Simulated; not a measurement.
## MgCN2: distorted cells

Theory: DFT PBE, scalar-relativistic, plane waves, PAW.

Cutoff 420 eV; k points 9×9×9 on the computed 4-atom cell (Γ-centred); Gaussian smearing, width 0.02 eV; no spin polarisation.

Reference cell:

```
CELL_PARAMETERS angstrom
1.63004 0.94111 4.71568
-1.63004 0.94111 4.71568
0.00000 -1.88221 4.71568
ATOMIC_POSITIONS crystal
Mg 0.00000 0.00000 0.00000
C 0.50000 0.50000 0.50000
N 0.41340 0.41340 0.41340
N 0.58660 0.58660 0.58660
```

Each variant moves atoms of this cell by the vectors given, if any (Å), and then applies a symmetric strain (tensor components, Cartesian axes). The reference cell isn't relaxed at this level. Energies are per atom at zero smearing, counted from the lowest variant. Pressure is positive in compression.

1. strain (xx yy zz yz xz xy, %) 3.82 2.55 4.28 -0.25 0.00 0.00; moves: Mg1 (0.000, 0.263, -0.185); C2 (0.000, -0.335, 0.069); N3 (0.000, 0.065, 0.154); N4 (0.000, 0.007, -0.038)
2. strain (xx yy zz yz xz xy, %) 0.62 0.62 9.62 0.00 0.00 0.00; moves: N3 (0.000, 0.000, -0.141); N4 (0.000, 0.000, 0.141)
3. strain (xx yy zz yz xz xy, %) 3.87 3.87 -5.13 0.00 0.00 0.00; moves: N3 (0.000, 0.000, -0.141); N4 (0.000, 0.000, 0.141)

| variant | ΔE (meV/atom) | P (GPa) | largest force (eV/Å) | gap on mesh (eV) | space group |
| --- | --- | --- | --- | --- | --- |
| 1 | 224.2 | -0.93 | 7.00 | 2.09 | Cm |
| 2 | ? | ? | ? | ? | ? |
| 3 | 0.0 | -6.13 | 5.33 | 3.72 | R-3m |

Question: Give the withheld rows.

Answer:
```
variant  ΔE (meV/atom) P (GPa) largest force (eV/Å) gap on mesh (eV) space group
      2          739.8   -28.15                  9.58              1.54         R-3m
```

An odd mesh misses points on the zone edge, so a gap read on it can be too wide.

Timing: 3 timed runs behind this (PBE single point; inputs of 4 atoms) took 4.8 to 20 s of wall time each, on one thread (processor not recorded). The program was a development build.
